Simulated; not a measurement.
The computed numbers are results of PBE, scalar-relativistic (no spin polarisation) in a plane-wave PAW code at 420 eV, 6×6×10 k-mesh, Gaussian smearing of 0.05 eV; PAW files: the program's generated set soft_2.

A compound X2C has these computed properties.

| Property | Result |
| --- | --- |
| Space group | Pnnm (No. 58) |
| Conventional cell | a = 4.708 Å, b = 5.287 Å, c = 3.036 Å, α = 90.00°, β = 90.00°, γ = 90.00° |
| Volume | 12.60 Å³/atom |
| Band gap | zero (metallic) |
| Density of states at the Fermi level | 0.56 states/(eV·atom) |
| Bader charges | C -1.69; X 0.84 e |
| Formation energy from the elements (0 K, uncorrected) | -0.03 eV/atom |
| Bulk modulus (Birch–Murnaghan) | 332 GPa |
| Pressure derivative B0′ | 4.4 |

Sites: C on 2a, X on 4g.

Which element is X?
A. Os
B. W
C. Ta
D. Re

B. X is W, so the compound is W2C.

The chain of runs began from a structure of the Materials Project database, expanded in volume; all values here are this work's own. Such entries can be computed or ordered models and not known phases.

Spin–orbit coupling, which matters for such heavy elements, is left out.

Wall times with 6 atoms in the input, where recorded: PBE fixed-volume relaxation (7 runs), 14 to 22 s each; PBE single point, 33 s. They ran on 4 threads of Arm Neoverse V2. This isn't a like-for-like benchmark. The hosts were shared, and the program was a development build.
